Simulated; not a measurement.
Computed with an electronic-structure code, DFT PBE, scalar-relativistic, plane waves, PAW. Settings: cutoff 420 eV, Γ-centred meshes spaced at most about 0.3 Å⁻¹, and about 0.25 Å⁻¹ or finer for metals (2π included), Gaussian smearing. No spin polarisation.

These are static total energies at zero pressure.

Two relaxed structures of NbN:

A.

```yaml
crystal:
  lattice:
    - [0.00000, 2.21070, 2.21070]
    - [2.21070, 0.00000, 2.21070]
    - [2.21070, 2.21070, 0.00000]
  atoms:
    - { symbol: Nb, position: [0.00000, 0.00000, 0.00000] }
    - { symbol: N, position: [0.50000, 0.50000, 0.50000] }
```

B.

```yaml
crystal:
  lattice:
    - [2.98329, 0.00000, 0.00000]
    - [-1.49165, 2.58361, 0.00000]
    - [0.00000, 0.00000, 5.56839]
  atoms:
    - { symbol: Nb, position: [0.33333, 0.66667, 0.25000] }
    - { symbol: Nb, position: [0.66667, 0.33333, 0.75000] }
    - { symbol: N, position: [0.00000, 0.00000, 0.00000] }
    - { symbol: N, position: [0.00000, 0.00000, 0.50000] }
```

Question: Which would you expect to be lower, and how large is the difference?

Answer: B is lower, by 156 meV/atom. A has the rock salt type, space group Fm-3m (No. 225), 10.8 Å³/atom and no gap on its mesh; B has the anti-nickel arsenide type, space group P6_3/mmc (No. 194), 10.7 Å³/atom and no gap. In A, around Nb lie 6 N at 2.21 Å; N is surrounded by 6 Nb at 2.21 Å. In B, around Nb lie 6 N at 2.21 Å and 6 Nb at 2.98 Å; N has 6 Nb at 2.21 Å. Origin: A, reached from a cell as deposited in COD, among other starts; B, reached from a cell as deposited in COD. The lowest form computed isn't among them: it has the tungsten carbide type, space group P-6m2 (No. 187), 10.9 Å³/atom, is reached from a Materials Project cell and lies 21 meV/atom below the best shown. Checks on B: no imaginary mode on a 3×3×1 q mesh.

Some structure types and database cells were kept out of the candidates from the start, so a known form may be missing.
